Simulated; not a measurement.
# TaRu: the effect of functional

The system is TaRu.

```xyz
2
Lattice="1.6651 -2.3571 0.0000 1.6651 2.3571 0.0000 0.0000 0.0000 4.1900" Properties=species:S:1:pos:R:3 pbc="T T T"
Ta    1.6651    0.0000    2.0950
Ru    0.0000    0.0000    0.0000
```

The cell comes from a database or a generator and needn't be the stable form of this composition.

The cell isn't the ideal one: volume scaled by 1.02.

Alike in all runs:

- Program: an electronic-structure code
- Task: single point
- Potentials or basis: built-in PAW
- k mesh: 10 × 10 × 7
- Occupations: fermi-dirac, width 0.05 eV
- Spin: no spin polarisation

| functional | cutoff | pressure (GPa) |
| --- | --- | --- |
| LDA | 420 eV (not typed: the program's choice for these potentials) | -18.0 |
| PBEsol | 420 eV (not typed: the program's choice for these potentials) | ? |
| r2SCAN | 500 eV (not typed: the program's choice for these potentials) | -9.6 |

Problem. What does the run with functional PBEsol give?

Solution. Pressure -13.0 GPa.

Caveats: the PAW data sets come from PBE, with cores solved anew for the run's functional, which leaves a small shift of forces and pressure.

Wall-clock times with 2 atoms in the input: PBEsol single point, 13 s; LDA single point, 13 s; r2SCAN single point, 23 s. They ran on 2 threads of Intel Xeon at 2.5 GHz (Skylake/Cascade Lake). This isn't a like-for-like benchmark. The hosts were shared, and the program was a development build.
